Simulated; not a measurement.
Crystal: AgI (Iodargyrite).

```
I Ag
1.0
     4.59000    0.00000    0.00000
    -2.29500    3.97506    0.00000
     0.00000    0.00000    7.52000
I Ag
2 2
Direct
  0.33333 0.66667 0.50000
  0.66667 0.33333 0.00000
  0.33333 0.66667 0.13000
  0.66667 0.33333 0.63000
```

| Quantity | Value |
| --- | --- |
| Program | unnamed code |
| Task | relaxation of cell and atoms |
| Functional | PBEsol |
| Potentials or basis | all-electron LAPW, scalar-relativistic |
| Basis error allowed | 0.002 eV/atom |
| k mesh | 7 × 7 × 4 |
| Occupations | fermi-dirac, width 0.05 eV |
| Spin | no spin polarisation |

At the start: volume 34.30 Å³/atom.

**Question.** Where does the relaxation end?

**Answer.** Over 4 steps the energy falls by 2.3 meV/atom and the volume is 33.56 Å³/atom (-2.2 %); space group P6_3mc (No. 186, to 0.05 Å).

The path:
```
step  energy change (eV)  largest force (eV/Å)  volume (Å³)
   1              0.0000                0.0793       137.21
   2             -0.0085                0.0109       133.42
   3             -0.0091                0.0084       134.23
   4             -0.0091                0.0084       134.23
```

Final structure:
```
CELL_PARAMETERS angstrom
4.55523 0.00000 0.00000
-2.27762 3.94495 0.00000
0.00000 0.00000 7.46971
ATOMIC_POSITIONS crystal
I 0.33333 0.66667 0.50183
I 0.66667 0.33333 0.00183
Ag 0.33333 0.66667 0.12817
Ag 0.66667 0.33333 0.62817
```

The PBEsol cell relaxation behind this (4 atoms in its input) took 80 s of wall time on 2 threads of Arm Neoverse V2, with a peak memory of 0.5 GiB. Launch command: `dft run input.yaml --threads 2 --pin off --max-ram 8192MiB --backend cpu --events-out ev --progress --plain --runs-dir out`. The host was shared, and the program was a development build.
